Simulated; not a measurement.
Runs of the program on CrN. Symmetry: F-43m, No. 216, cubic system. Conventional cell: a = 4.400 Å, b = 4.400 Å, c = 4.400 Å, α = 90.00°, β = 90.00°, γ = 90.00°. Cr (site symmetry -43m) has 4 N at 1.91 Å as nearest neighbours. Around N (site symmetry -43m) lie 4 Cr at 1.91 Å. The cell comes from a database or a generator and needn't be the stable form of this composition.

| task | level | spin | cell | gap on the mesh (eV) | pressure (GPa) | moment (μB) | relaxed volume (Å³/atom) |
| --- | --- | --- | --- | --- | --- | --- | --- |
| single point | PBEsol | off | as given | none | -19.5 | - | - |
| single point | PBEsol | collinear, ferromagnetic start | as given | none | -9.6 | 1.87 | - |
| relaxation of cell and atoms | PBEsol+D3(BJ) | collinear, ferromagnetic start | relaxed | none | 0.0 | 1.61 | 9.96 |
| relaxation of cell and atoms | PBEsol+D4 | collinear, ferromagnetic start | relaxed | none | 0.0 | 1.61 | 9.96 |
| single point | PBEsol | collinear, random start | as given | none | -9.6 | 1.87 | - |
| relaxation of cell and atoms | PBEsol | collinear, ferromagnetic start | relaxed | none | 0.0 | (a) | (b) |
| relaxation of cell and atoms | PBEsol+D3(BJ)-ATM | collinear, ferromagnetic start | relaxed | none | 0.0 | 1.62 | 9.99 |

Alike in all rows: potentials or basis built-in PAW; k mesh 10 × 10 × 10; cutoff (eV) 420; smearing fermi-dirac 0.05 eV.

Q: Fill in the values left out.

A: (a) 1.69; (b) 10.14.

Caveats: the PAW data sets come from PBE, with cores solved anew for the run's functional, which leaves a small shift of forces and pressure; a cell with one magnetic atom can't hold antiferromagnetic order, which such compounds often take (some runs); the plane-wave basis is chosen anew once the cell has moved, so the energies of steps on either side of that aren't comparable (some runs); pairwise dispersion overbinds metals, which lowers pressure and volume (some runs).

A gap of «none» marks a metal or a gap under the smearing width.

Time and hardware: 7 timed runs behind this (inputs of 2 atoms) took 0.85 to 27 s of wall time each (median 11 s), on 2 threads of AMD EPYC 7R43 (Zen 3). Among them: PBEsol single point (3 runs), 0.85 to 2.4 s each; PBEsol+D3(BJ) cell relaxation, 11 s; PBEsol cell relaxation, 13 s; PBEsol+D4 cell relaxation, 27 s. Launch command: `dft run input.yaml --threads 2 --pin off --max-ram 5632MiB --backend cpu --events-out ev --progress --plain --runs-dir out`. Each time covers all that its run computed. The hosts were shared, and the program was a development build.
